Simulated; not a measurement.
**La4S3N2: the band gap up the ladder of functionals**

An exercise on one series of results from a longer session: the logs are not shown, and one member is left open.

The runs shown are made with an electronic-structure code. PAW datasets, plane waves. (Simulation; spin polarisation is off.)

**The cell**

The cell was relaxed beforehand with r2SCAN.

The symmetry is Pnnm (No. 58, orthorhombic); conventional cell a = 6.723 Å, b = 15.664 Å, c = 4.086 Å, 23.90 Å³ an atom. Near La stand 2 N at 2.43 Å and 4 S at 3.04–3.06 Å; near La stand 2 N at 2.35–2.40 Å and 4 S at 2.96 Å; near S stand 5 La at 2.96–3.06 Å; near S stand 6 La at 2.96–3.04 Å; near N stand 4 La at 2.35–2.43 Å.

Structure file:

```cif
data_structure
_symmetry_space_group_name_H-M 'P 1'
_symmetry_Int_Tables_number 1
_cell_length_a 6.7230
_cell_length_b 15.6636
_cell_length_c 4.0859
_cell_angle_alpha 90.000
_cell_angle_beta 90.000
_cell_angle_gamma 90.000
_cell_volume 430.27
loop_
_atom_site_label
_atom_site_type_symbol
_atom_site_fract_x
_atom_site_fract_y
_atom_site_fract_z
_atom_site_occupancy
La1 La 0.27148 0.84445 0.00000 1
La2 La 0.22852 0.34445 0.50000 1
La3 La 0.71973 0.93498 0.50000 1
La4 La 0.77148 0.65555 0.50000 1
La5 La 0.21973 0.56502 0.00000 1
La6 La 0.78027 0.43498 0.00000 1
La7 La 0.28027 0.06502 0.50000 1
La8 La 0.72852 0.15555 0.00000 1
S1 S 0.21070 0.70154 0.50000 1
S2 S 0.28930 0.20154 0.00000 1
S3 S 0.71070 0.79846 0.00000 1
S4 S 0.00000 0.00000 0.00000 1
S5 S 0.78930 0.29846 0.50000 1
S6 S 0.50000 0.50000 0.50000 1
N1 N 0.87306 0.58307 0.00000 1
N2 N 0.62694 0.08307 0.50000 1
N3 N 0.12694 0.41693 0.00000 1
N4 N 0.37306 0.91693 0.50000 1
```

The first run:

Contents of input.yaml:

```yaml
crystal:
  lattice:
    - [6.7229878269, 0.0, 0.0]
    - [0.0, 15.6636231729, 0.0]
    - [0.0, 0.0, 4.0859148763]
  atoms:
    - { symbol: La, position: [0.2714753653, 0.8444451724, 0.0] }
    - { symbol: La, position: [0.2285246347, 0.3444451724, 0.5] }
    - { symbol: La, position: [0.7197336777, 0.9349836741, 0.5] }
    - { symbol: La, position: [0.7714753653, 0.6555548276, 0.5] }
    - { symbol: La, position: [0.2197336777, 0.5650163259, 0.0] }
    - { symbol: La, position: [0.7802663223, 0.4349836741, 0.0] }
    - { symbol: La, position: [0.2802663223, 0.0650163259, 0.5] }
    - { symbol: La, position: [0.7285246347, 0.1555548276, 0.0] }
    - { symbol: S, position: [0.2107020275, 0.7015385974, 0.5] }
    - { symbol: S, position: [0.2892979725, 0.2015385974, 0.0] }
    - { symbol: S, position: [0.7107020275, 0.7984614026, 0.0] }
    - { symbol: S, position: [0.0, 0.0, 0.0] }
    - { symbol: S, position: [0.7892979725, 0.2984614026, 0.5] }
    - { symbol: S, position: [0.5, 0.5, 0.5] }
    - { symbol: "N", position: [0.8730606123, 0.5830719533, 0.0] }
    - { symbol: "N", position: [0.6269393877, 0.0830719533, 0.5] }
    - { symbol: "N", position: [0.1269393877, 0.4169280467, 0.0] }
    - { symbol: "N", position: [0.3730606123, 0.9169280467, 0.5] }
kpoints:
  mp_grid: { grid: [4, 2, 6] }
  band_path:
    path:
      - [[0.0, 0.0, 0.0], [0.5, -8.277371505718e-35, -9.430376766696e-35], [0.5, 0.5, -9.471771831477e-35], [3.173431159136e-52, 0.5, -4.139506478103e-37], [0.0, 0.0, 0.0], [2.300672611265e-50, 1.09659953213e-51, 0.5], [0.5, -8.277371505718e-35, 0.5], [0.5, 0.5, 0.5], [2.300672611265e-50, 0.5, 0.5], [2.300672611265e-50, 1.09659953213e-51, 0.5]]
      - [[0.5, -8.277371505718e-35, -9.430376766696e-35], [0.5, -8.277371505718e-35, 0.5]]
      - [[3.173431159136e-52, 0.5, -4.139506478103e-37], [2.300672611265e-50, 0.5, 0.5]]
      - [[0.5, 0.5, -9.471771831477e-35], [0.5, 0.5, 0.5]]
    npoints: 10
hamiltonian:
  xc: pbe
scf:
  occupations: { method: fermi_dirac, width: 0.02 }
  n_extra_bands: 8
output:
  forces: true
  stress: true
  eigenvalues: true
```

Among the steps run: PBE bands along the symmetry lines; r2SCAN; HSE06; Single point with PBE+SOC; PBE0.

One of the session's tables, all rows but one given; the rest of the session is left out.

```
  level  gap (eV)
    PBE      1.18
 r2SCAN      1.42
  HSE06      1.95
PBE+SOC         ?
   PBE0      2.65
```

**Question.** Estimate the row for PBE+SOC.

The run gave: gap (eV): 1.16. In the column «gap (eV)» it is the lowest.

Meshes: PBE 4×2×6, r2SCAN 4×2×6, HSE06 2×2×4, PBE+SOC 4×2×6, PBE0 2×2×4

What this shows: PBE+SOC gives the least gap, 1.16 eV, and PBE0 the largest, 2.65 eV. PBE reaches 61 % of the HSE06 value, and r2SCAN 73 %. PBE0 lies 0.70 eV above HSE06, which differs from it by screening the long-range exchange.

Caveats from the session: Warnings in the runs' records: stress scf threshold loose, stress exchange threshold loose.

Run times: 5 timed runs behind this (inputs of 18 atoms) took 5.2 s to 2.5 min of wall time each (median 18 s), on one NVIDIA H100 GPU, with 4 threads of AMD EPYC 7R13 (Zen 3). For example: PBE band structure, 5.2 s; r2SCAN single point, 7.2 s; HSE06 single point, 2.4 min; PBE0 single point, 2.5 min. Each time covers all that its run computed. The hosts were shared, and the program was a development build.
